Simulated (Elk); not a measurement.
CaO under changes of volume

One of the cells (13.886 Å³/atom); the others are scaled copies at fixed shape and fractional positions:

```xyz
2
Lattice="0.0000 2.4036 2.4036 2.4036 0.0000 2.4036 2.4036 2.4036 0.0000" Properties=species:S:1:pos:R:3 pbc="T T T"
Ca    0.0000    0.0000    0.0000
O     2.4036    2.4036    2.4036
```

The cell is a database's computed one.

| Quantity | Value |
| --- | --- |
| Program | Elk 11.2.3 (patched build) |
| Functional | LDA |
| Potentials or basis | APW+lo converged |
| rgkmax | 10 |
| k mesh | 10 × 10 × 10 |
| Occupations | fermi-dirac, width 0.05 eV |
| Spin | no spin polarisation |

```csv
volume (Å³/atom),energy over the lowest point (meV/atom),gap on the mesh (eV)
13.052,0.00,3.45
13.330,2.48,3.46
13.608,9.16,3.47
13.886,?,?
14.163,33.43,3.49
14.441,50.22,3.50
14.719,69.69,3.50
```

Question: What does the run at 13.886 Å³/atom give?

Answer: Energy over the lowest point 19.61 meV/atom; gap on the mesh 3.48 eV.

Worked out: A Birch-Murnaghan fit of order 3 (a polynomial in V^(-2/3)) to the other rows has its minimum at 13.04 Å³/atom, just outside them, with B0 = V·E''(V) = 129 GPa and B' = 4.5. It gives 19.65 meV/atom at 13.886 Å³/atom, against the run's 19.61. A straight line through the other rows of the gap, of slope 0.447 eV per unit of ln V, gives 3.48 eV, against the run's 3.48.

Energies are extrapolated to zero smearing.

A mesh can miss the band edges.

Cost: 7 timed runs behind this (LDA equation of state; inputs of 2 atoms) took 25 to 27 s of wall time each (median 26 s), on 4 threads of Intel Xeon Platinum 8259CL (Skylake/Cascade Lake). Launch command: `OMP_NUM_THREADS=4 elk`. The hosts were shared with other jobs.
